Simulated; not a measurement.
## In2Au

Method: PBE with spin–orbit coupling; two-component spinors; PAW, 420 eV, 10×10×10 k-mesh, Gaussian smearing of 0.05 eV; PAW files: the program's generated set soft_2.

```
CELL_PARAMETERS angstrom
0.00000 3.33031 3.33031
3.33031 0.00000 3.33031
3.33031 3.33031 0.00000
ATOMIC_POSITIONS crystal
In 0.25000 0.25000 0.25000
In 0.75000 0.75000 0.75000
Au 0.00000 0.00000 0.00000
```

The chain of runs began from a cell as deposited in COD, expanded in volume.

The run above is the reference. The same cell was run again with other input settings; several of them aren't fit for production, so the rows show the settings' effect and aren't properties of the material.

```tsv
keys changed	outcome	ΔE (meV/atom)	P (GPa)	gap on the mesh (eV)	cell moment (μB)	largest force component (eV/Å)	SCF iterations	rough core-seconds	new warnings
none (reference)	converged	0.0	0.0	metal	0.00 (no moment typed)	0.000	–	–	–
basis.ecutwfc: 420 → "58.8 Ry"; scf.eigensolver.kind: "davidson"; basis.precision: "f64"	converged	-1.6	0.0	metal	0.00 (no moment typed)	0.000	9	280	–
kpoints.mp_grid.grid: [10, 10, 10] → [15, 15, 15]	converged	-0.2	0.1	metal	0.00 (no moment typed)	0.000	10	80	–
basis.ecutrho_ratio: 4 → 9; hamiltonian.hubbard: {"sites": [{"species": "Au", "l": "d", "u_eff": 5.0}], "double_counting": "fll"}	converged	–	1.6	metal	0.00 (no moment typed)	0.000	10	110	filled band counts differ across k points
scf.algorithm: "direct_min"; basis.ecutrho_ratio: 4 → 9	converged	0.0	0.0	metal	0.00 (no moment typed)	0.000	9	290	–
scf.occupations.width: 0.05 → 0.15; scf.mixing.preconditioner: "kerker"	converged	0.1	0.0	metal	0.00 (no moment typed)	0.000	10	30	–
```

ΔE is the energy with the smearing extrapolated to zero. It is left out where the change alters the Hamiltonian or the spin treatment. The varied runs start from atomic densities (corrected by the program's trained start where that serves), with the default search for lower states unless a row changes it.

Problem. What happens with these changes: hamiltonian.hubbard: {"sites": [{"species": "Au", "l": "d", "u_eff": 1.0}], "double_counting": "fll"}; basis.ecutrho_ratio: 4 → 9; scf.algorithm: "direct_min"?

Solution. outcome converged, P (GPa) 0.3, gap on the mesh (eV) metal, cell moment (μB) 0.00 (no moment typed), largest force component (eV/Å) 0.000, SCF iterations 8, rough core-seconds 280, new warnings filled band counts differ across k points.

1 further run (cut off, refused for memory, with changed atoms or starts, or in doubt) is left out. The relaxed cell is 7 % larger in volume than the cell of this structure in the Crystallography Open Database (22.91 Å³/atom, 1963).

Hardware for the timed runs behind this: 4 threads of Arm Neoverse V2. The hosts were shared with other jobs. The program was a development build.
